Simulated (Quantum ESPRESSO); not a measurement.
# NiI2 under changes of volume

One of the cells (28.046 Å³/atom); the others are scaled copies at fixed shape and fractional positions:

```
I Ni
1.0
     1.93294    1.11598    6.50074
    -1.93294    1.11598    6.50074
     0.00000   -2.23197    6.50074
I Ni
2 1
Direct
  0.75000 0.75000 0.75000
  0.25000 0.25000 0.25000
  0.00000 0.00000 0.00000
```

| Quantity | Value |
| --- | --- |
| Program | Quantum ESPRESSO 7.5 |
| Functional | PBEsol |
| Potentials or basis | GBRV 1.5 PBEsol |
| Cutoff | 612 eV |
| Density cutoff | 4898 eV |
| k mesh | 8 × 8 × 8 |
| Occupations | fermi-dirac, width 0.05 eV |
| Spin | collinear spin, ferromagnetic start |
| Starting moments | [0.0, 0.0, 1.0] μB |

| volume (Å³/atom) | energy over the lowest point (meV/atom) | pressure (GPa) | moment (μB per cell) |
| --- | --- | --- | --- |
| 26.901 | 37.52 | -3.5 | 0.00 |
| 27.473 | 0.00 | -2.2 | 1.81 |
| 28.046 | ? | ? | ? |
| 28.618 | 19.89 | -3.6 | 1.89 |
| 29.191 | 33.26 | -4.1 | 1.91 |

What does the run at 28.046 Å³/atom give?

Energy over the lowest point 8.72 meV/atom; pressure -2.9 GPa; moment 1.85 μB per cell.

The energies don't lie on one smooth curve, so no fit is given. The run at 26.901 Å³/atom lies farthest off; its moment of 0.00 μB against 1.81 to 1.91 μB shows that it ended in another magnetic state.

Energies are extrapolated to zero smearing.

Run times: 5 timed runs behind this (PBEsol single point; inputs of 3 atoms) needed 7.1 to 9.1 min of wall time each (median 8.3 min), on 2 MPI ranks of Arm Neoverse V2. Launch command: `OMP_NUM_THREADS=1 mpirun -n 2 pw.x -nk 2 -in pw.in > pw.out`. The hosts were shared with other jobs, which can slow a run.
